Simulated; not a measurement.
# Rb2PbO3: a short molecular-dynamics run, part 2 of 2

Aim: set Rb2PbO3 (a database structure, 12 atoms, not relaxed) in motion for 60 steps of 1 fs under a Langevin thermostat at 900 K, and see how temperature, energy and positions respond.

DFT PBE+D3(BJ), plane waves, PAW, scalar-relativistic, no spin polarisation. Earlier steps stand in the parts before.

### 4 Frames and traces

One step in 3; energies are changes from step 0; msd is the mean square displacement from the start, the centre of mass held:

| time (fs) | T (K) | potential energy change (meV/atom) | msd O (Å²) | msd Rb (Å²) | msd Pb (Å²) |
| --- | --- | --- | --- | --- | --- |
| 0.0 | 825 | 0.0 | 0.000 | 0.000 | 0.000 |
| 3.0 | 806 | -0.3 | 0.001 | 0.000 | 0.000 |
| 6.0 | 825 | -2.7 | 0.005 | 0.001 | 0.000 |
| 9.0 | 949 | -10.6 | 0.010 | 0.002 | 0.001 |
| 12.0 | 957 | -23.2 | 0.017 | 0.003 | 0.001 |
| 15.0 | 985 | -35.7 | 0.026 | 0.005 | 0.002 |
| 18.0 | 1107 | -43.1 | 0.037 | 0.007 | 0.004 |
| 21.0 | 1128 | -39.7 | 0.051 | 0.009 | 0.005 |
| 24.0 | 1083 | -23.6 | 0.067 | 0.012 | 0.007 |
| 27.0 | 937 | 1.2 | 0.081 | 0.015 | 0.009 |
| 30.0 | 783 | 24.2 | 0.095 | 0.018 | 0.011 |
| 33.0 | 720 | 34.0 | 0.103 | 0.022 | 0.012 |
| 36.0 | 687 | 26.9 | 0.107 | 0.026 | 0.013 |
| 39.0 | 833 | 12.3 | 0.105 | 0.030 | 0.014 |
| 42.0 | 1039 | 3.1 | 0.102 | 0.035 | 0.015 |
| 45.0 | 933 | 3.1 | 0.099 | 0.040 | 0.015 |
| 48.0 | 939 | 8.0 | 0.098 | 0.045 | 0.016 |
| 51.0 | 809 | 15.5 | 0.098 | 0.050 | 0.016 |
| 54.0 | 623 | 21.2 | 0.096 | 0.056 | 0.017 |
| 57.0 | 641 | 24.3 | 0.094 | 0.061 | 0.017 |
| 60.0 | 616 | 24.8 | 0.091 | 0.066 | 0.017 |

time (fs), T (K) and a bar:
```
      0.0        825 ###########
      3.0        806 ##########
      5.0        822 ###########
      8.0        895 ###############
     10.0        913 ################
     13.0        936 #################
     16.0       1062 ########################
     18.0       1107 ###########################
     21.0       1128 ############################
     23.0       1167 ##############################
     26.0        953 ##################
     29.0        810 ###########
     31.0        760 ########
     34.0        679 ###
     37.0        725 ######
     39.0        833 ############
     42.0       1039 #######################
     44.0        974 ###################
     47.0        939 ##################
     50.0        865 ##############
     52.0        791 ##########
     55.0        631 #
     57.0        641 #
     60.0        616
```

Pair distribution over the second half of the run:

| r (Å) | g O–O | g O–Rb |
| --- | --- | --- |
| 0.68 | 0.00 | 0.00 |
| 0.84 | 0.00 | 0.00 |
| 1.00 | 0.00 | 0.00 |
| 1.16 | 0.00 | 0.00 |
| 1.32 | 0.00 | 0.00 |
| 1.48 | 0.00 | 0.00 |
| 1.64 | 0.00 | 0.00 |
| 1.80 | 0.00 | 0.00 |
| 1.96 | 0.00 | 0.00 |
| 2.12 | 0.00 | 0.00 |
| 2.28 | 0.00 | 0.18 |
| 2.44 | 0.00 | 0.35 |
| 2.60 | 0.00 | 1.28 |
| 2.76 | 0.57 | 4.11 |
| 2.92 | 0.92 | 4.83 |

### 5 Snapshots as a file

Extended XYZ, with forces in eV/Å:

```xyz
12
Lattice="5.429 3.754 0.000 5.429 -3.754 0.000 0.000 0.000 -6.022" Properties=species:S:1:pos:R:3:forces:R:3 pbc="T T T" time_fs=8.0 T=895 dE=-0.0849
Pb    5.437   -3.043   -4.515   -0.053    2.856   -0.807
Pb    5.439    3.039   -1.508   -0.564   -1.613   -0.521
O     1.399    0.018   -0.020    0.630   -0.411   -0.350
O     9.483   -0.020   -3.079   -0.949   -0.071    0.875
O     9.484    0.084    0.066   -0.861   -0.696   -1.219
O     1.339    0.076   -3.065    1.458   -0.259    0.906
O     5.437   -0.820   -4.845    0.031   -2.306    0.186
O     5.342    0.837   -1.953    0.208    2.363    0.454
Rb    3.654    1.055   -4.519   -0.093    0.220    0.127
Rb    7.165   -1.026   -1.494    0.170   -0.196    0.108
Rb    7.187    1.064   -4.499    0.121    0.190    0.137
Rb    3.653   -1.108   -1.507   -0.099   -0.077    0.104
12
Lattice="5.429 3.754 0.000 5.429 -3.754 0.000 0.000 0.000 -6.022" Properties=species:S:1:pos:R:3:forces:R:3 pbc="T T T" time_fs=15.0 T=985 dE=-0.4285
Pb    5.445   -3.014   -4.520   -0.173    1.531   -0.411
Pb    5.443    3.017   -1.513   -0.679   -0.654   -0.691
O     1.457   -0.011   -0.040   -0.111   -0.411   -0.328
O     9.412   -0.052   -3.088    0.104    0.106    0.842
O     9.442    0.130    0.099   -0.296   -0.829   -1.469
O     1.401    0.121   -3.096    0.592   -0.428    1.087
O     5.467   -0.905   -4.808    0.004   -1.257    0.059
O     5.287    0.904   -2.007    0.329    1.722    0.564
Rb    3.643    1.027   -4.529    0.035    0.262    0.104
Rb    7.137   -0.992   -1.475    0.201   -0.234    0.052
Rb    7.185    1.056   -4.492    0.048    0.196    0.146
Rb    3.648   -1.135   -1.513   -0.054   -0.003    0.046
12
Lattice="5.429 3.754 0.000 5.429 -3.754 0.000 0.000 0.000 -6.022" Properties=species:S:1:pos:R:3:forces:R:3 pbc="T T T" time_fs=22.0 T=1143 dE=-0.4277
Pb    5.452   -2.984   -4.532   -0.156   -1.711    0.329
Pb    5.443    2.995   -1.522   -0.595    0.822   -0.551
O     1.502   -0.056   -0.065   -0.649   -0.332   -0.153
O     9.352   -0.074   -3.071    0.794    0.365    0.575
O     9.385    0.161    0.110    0.291   -0.828   -1.338
O     1.478    0.145   -3.091   -0.390   -0.401    0.726
O     5.505   -1.034   -4.774    0.044    1.617   -0.241
O     5.230    1.014   -2.039    0.369    0.176    0.448
Rb    3.632    1.001   -4.536    0.162    0.297    0.063
Rb    7.119   -0.959   -1.457    0.207   -0.268   -0.023
Rb    7.187    1.055   -4.493   -0.050    0.169    0.168
Rb    3.652   -1.166   -1.534   -0.026    0.094   -0.004
12
Lattice="5.429 3.754 0.000 5.429 -3.754 0.000 0.000 0.000 -6.022" Properties=species:S:1:pos:R:3:forces:R:3 pbc="T T T" time_fs=30.0 T=783 dE=0.2901
Pb    5.451   -2.952   -4.551   -0.637   -6.146    0.831
Pb    5.442    2.973   -1.534   -0.364    2.950   -0.073
O     1.517   -0.117   -0.074   -0.923   -0.193    0.047
O     9.296   -0.068   -3.002    1.203    0.584   -0.048
O     9.302    0.183    0.058    1.107   -0.625   -0.605
O     1.545    0.182   -3.064   -1.137   -0.414    0.373
O     5.553   -1.120   -4.737    0.230    5.513   -0.615
O     5.177    1.112   -2.051    0.206   -2.066   -0.036
Rb    3.621    0.972   -4.536    0.233    0.383    0.007
Rb    7.099   -0.913   -1.444    0.218   -0.342   -0.095
Rb    7.185    1.061   -4.508   -0.076    0.158    0.231
Rb    3.665   -1.200   -1.567   -0.061    0.198   -0.017
12
Lattice="5.429 3.754 0.000 5.429 -3.754 0.000 0.000 0.000 -6.022" Properties=species:S:1:pos:R:3:forces:R:3 pbc="T T T" time_fs=38.0 T=794 dE=0.2067
Pb    5.453   -2.934   -4.569   -0.773   -3.802    0.579
Pb    5.439    2.962   -1.538   -0.467    3.419   -0.118
O     1.484   -0.191   -0.084   -0.725    0.075    0.335
O     9.277   -0.029   -2.944    1.342    0.603   -0.495
O     9.258    0.186    0.000    1.564   -0.393   -0.001
O     1.558    0.210   -3.060   -1.369   -0.413    0.227
O     5.627   -1.026   -4.730    0.020    2.466   -0.386
O     5.141    1.129   -2.047    0.090   -2.626   -0.239
Rb    3.619    0.931   -4.535    0.232    0.492   -0.049
Rb    7.082   -0.877   -1.428    0.211   -0.381   -0.165
Rb    7.190    1.071   -4.517    0.011    0.246    0.299
Rb    3.688   -1.231   -1.597   -0.135    0.315    0.014
12
Lattice="5.429 3.754 0.000 5.429 -3.754 0.000 0.000 0.000 -6.022" Properties=species:S:1:pos:R:3:forces:R:3 pbc="T T T" time_fs=45.0 T=933 dE=0.0371
Pb    5.458   -2.928   -4.577   -0.595   -0.434    0.224
Pb    5.430    2.956   -1.537   -0.683    2.122   -0.504
O     1.471   -0.218   -0.085   -0.657    0.177    0.373
O     9.300    0.045   -2.913    1.236    0.404   -0.770
O     9.275    0.205   -0.050    1.589   -0.342    0.362
O     1.505    0.192   -3.070   -1.062   -0.321    0.221
O     5.689   -0.838   -4.750   -0.492   -1.651   -0.172
O     5.094    1.078   -2.060    0.265   -1.143    0.086
Rb    3.626    0.900   -4.531    0.087    0.566   -0.060
Rb    7.071   -0.843   -1.418    0.215   -0.401   -0.203
Rb    7.194    1.087   -4.520    0.322    0.556    0.355
Rb    3.709   -1.255   -1.624   -0.226    0.467    0.087
12
Lattice="5.429 3.754 0.000 5.429 -3.754 0.000 0.000 0.000 -6.022" Properties=species:S:1:pos:R:3:forces:R:3 pbc="T T T" time_fs=52.0 T=791 dE=0.2119
Pb    5.453   -2.923   -4.588   -0.530    0.500    0.061
Pb    5.424    2.951   -1.541   -0.834    0.555   -0.840
O     1.449   -0.215   -0.074   -0.497    0.116    0.259
O     9.350    0.113   -2.879    0.802    0.166   -1.100
O     9.328    0.214   -0.091    1.223   -0.329    0.635
O     1.424    0.159   -3.082   -0.411   -0.264    0.274
O     5.735   -0.723   -4.788   -0.761   -2.983   -0.139
O     5.032    0.991   -2.099    0.605    0.636    0.533
Rb    3.638    0.889   -4.526   -0.106    0.568   -0.076
Rb    7.059   -0.815   -1.399    0.264   -0.420   -0.238
Rb    7.196    1.115   -4.520    0.618    0.791    0.405
Rb    3.728   -1.288   -1.656   -0.373    0.665    0.225
12
Lattice="5.429 3.754 0.000 5.429 -3.754 0.000 0.000 0.000 -6.022" Properties=species:S:1:pos:R:3:forces:R:3 pbc="T T T" time_fs=60.0 T=616 dE=0.2973
Pb    5.450   -2.925   -4.596   -0.475    0.905    0.145
Pb    5.422    2.946   -1.542   -1.024   -0.297   -1.120
O     1.385   -0.222   -0.045    0.235    0.005    0.200
O     9.413    0.191   -2.886    0.252   -0.199   -1.155
O     9.431    0.206   -0.099    0.217   -0.296    0.539
O     1.345    0.118   -3.082    0.441   -0.238    0.307
O     5.735   -0.697   -4.837   -0.673   -3.037   -0.071
O     4.988    0.916   -2.110    0.790    1.611    0.698
Rb    3.643    0.893   -4.518   -0.209    0.511   -0.098
Rb    7.041   -0.784   -1.374    0.371   -0.436   -0.254
Rb    7.202    1.150   -4.509    0.602    0.636    0.381
Rb    3.746   -1.318   -1.679   -0.527    0.834    0.428
```

### 6 Outcome

This closing draws on all 2 parts.

```
                             quantity                           value
                               length                60 steps of 1 fs
     temperature, first and last step                   825 and 616 K
             temperature, second half  mean 797 K, from 604 to 1066 K
        potential energy, second half     +18 meV/atom from the start
mean square displacement, second half  O 0.099, Rb 0.041, Pb 0.015 Å²
```

What this shows: Against a set 900 K the second half averages 797 K with a spread of 140 K (in equilibrium 12 atoms would scatter by about 212 K, over a far longer run). The farthest move is 0.48 Å, against a mean nearest distance of 2.2 Å at the start: no atom has changed site so far. Settings off the usual here: accuracy, kpoints.mp_grid.shift, hamiltonian.dispersion. 60 fs on 12 atoms is far too short and small for converged averages.

Timing: the run behind this (12 atoms in its input) took 18 min of wall time on 2 threads of Arm Neoverse N1. Launch command: `dft run input.yaml --threads 2 --pin off --max-ram 2560MiB --backend cpu --events-out ev --progress --plain --runs-dir out`. The host was shared with other jobs. The program was a development build.
